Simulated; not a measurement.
# RbScS2: an axial (c/a) deformation path

The task here is to estimate one member of a computed series from the others.

Computed with an electronic-structure code (DFT PBEsol, scalar-relativistic, plane waves, PAW, unless a step's input says otherwise).

### The structure to begin with

Symmetry: R-3m, No. 166, trigonal system. Conventional cell: a = 3.830 Å, b = 3.830 Å, c = 22.656 Å, α = 90.00°, β = 90.00°, γ = 120.00°. Rb (site symmetry -3m) is surrounded by 6 S at 3.25 Å. Sc (site symmetry -3m) has 6 S at 2.61 Å as nearest neighbours. Around S (site symmetry 3m) lie 3 Sc at 2.61 Å and 3 Rb at 3.25 Å.

Coordinates:

```xyz
4
Lattice="1.9149 1.1056 7.5520 -1.9149 1.1056 7.5520 0.0000 -2.2112 7.5520" Properties=species:S:1:pos:R:3 pbc="T T T"
Rb    0.0000    0.0000    0.0000
Sc    0.0000    0.0000   11.3280
S     0.0000    0.0000    5.1681
S     0.0000    0.0000   17.4879
```

The structure comes from the Crystallography Open Database.

Set-up of the first run:

File input.yaml:

```yaml
crystal:
  lattice:
    - [1.9149498498, 1.1055968112, 7.552]
    - [-1.9149498498, 1.1055968112, 7.552]
    - [0.0, -2.2111936225, 7.552]
  atoms:
    - { symbol: Rb, position: [0.0, 0.0, 0.0] }
    - { symbol: Sc, position: [0.5, 0.5, 0.5] }
    - { symbol: S, position: [0.22811, 0.22811, 0.22811] }
    - { symbol: S, position: [0.77189, 0.77189, 0.77189] }
basis:
  ecutwfc: 420
kpoints:
  mp_grid: { grid: [6, 6, 6] }
hamiltonian:
  xc: pbesol
scf:
  occupations: { method: gaussian, width: 0.1 }
output:
  forces: true
  stress: true
  eigenvalues: true
```

Among the steps run: Probe: one point at the start; The reference: the undisturbed cell on the scan's mesh; Point ρ = 0.850; At ρ = 1.200; ρ = 0.920; Point ρ = 1.100; ρ = 0.960; At ρ = 1.050; At ρ = 0.800; ρ = 1.300.

One table of the session follows, with a row left open; its other results are not shown here.

| ρ | ΔE (meV/atom) | pressure (GPa) | gap on the mesh (eV) |
| --- | --- | --- | --- |
| 0.800 | 135.0 | -1.0 | 1.56 |
| 0.850 | ? | ? | ? |
| 0.920 | 20.7 | -1.0 | 1.84 |
| 0.960 | 4.7 | -1.1 | 1.77 |
| 1.000 | 0.0 | -1.2 | 1.67 |
| 1.050 | 9.9 | -1.3 | 1.51 |
| 1.100 | 36.9 | -1.4 | 1.33 |
| 1.200 | 138.6 | -1.6 | 0.73 |
| 1.300 | 298.3 | -1.7 | 0.00 |

Q: Estimate the row for ρ = 0.850 from the others.

Worked estimate for «ΔE (meV/atom)». A straight line through the neighbours (0.800, 135.0) and (0.920, 20.7) gives 135.0 + (20.7 − 135.0) × (0.850 − 0.800) / (0.920 − 0.800) = 87.4; a parabola fitted to 3 rows on both sides gives 75.3.

As computed: ΔE (meV/atom): 75.8; pressure (GPa): -0.9; gap on the mesh (eV): 1.67. In «ΔE (meV/atom)» the line misses by +11.6 and the parabola by -0.5.

Where the gap reads zero, the mesh chosen for the insulator is on the coarse side.

Time and hardware: 10 of the runs behind this (PBEsol single point; inputs of 4 atoms) took 5.3 to 13 s of wall time each (median 12 s), on one thread (processor not recorded). The program was a development build.
